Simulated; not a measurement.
The system is TaRu.

```
Ta Ru
1.0
     1.65412   -2.34161    0.00000
     1.65412    2.34161    0.00000
     0.00000    0.00000    4.16242
Ta Ru
1 1
Direct
  0.50000 0.50000 0.50000
  0.00000 0.00000 0.00000
```

The cell comes from a database or a generator and needn't be the stable form of this composition.

Program: an electronic-structure code. Alike in all runs: task single point; cell as given; k mesh 10 × 10 × 7; cutoff (eV) 296; basis error allowed 0.001 eV/atom.

Task: Order these runs on this cell by their pressure, lowest first.
A. level LDA; potentials or basis all-electron LAPW, relativistic spinors; spin SOC, no magnetisation; smearing methfessel-paxton 0.1 eV
B. level RPBE; potentials or basis all-electron LAPW, scalar-relativistic; spin off; smearing gaussian 0.05 eV
C. level PBEsol; potentials or basis all-electron LAPW, scalar-relativistic; spin off; smearing gaussian 0.1 eV

Result: A (-14.0 GPa), C (-8.7 GPa), B (3.1 GPa).

Runs at the PBE level aren't shown here.

Wall time of the runs with 2 atoms in the input: RPBE single point, 54 s; PBEsol single point, 56 s; LDA single point with spin-orbit coupling, 10 min. They ran on one thread of Arm Neoverse V2. This isn't a like-for-like benchmark. The hosts were shared with other jobs. The program was a development build.
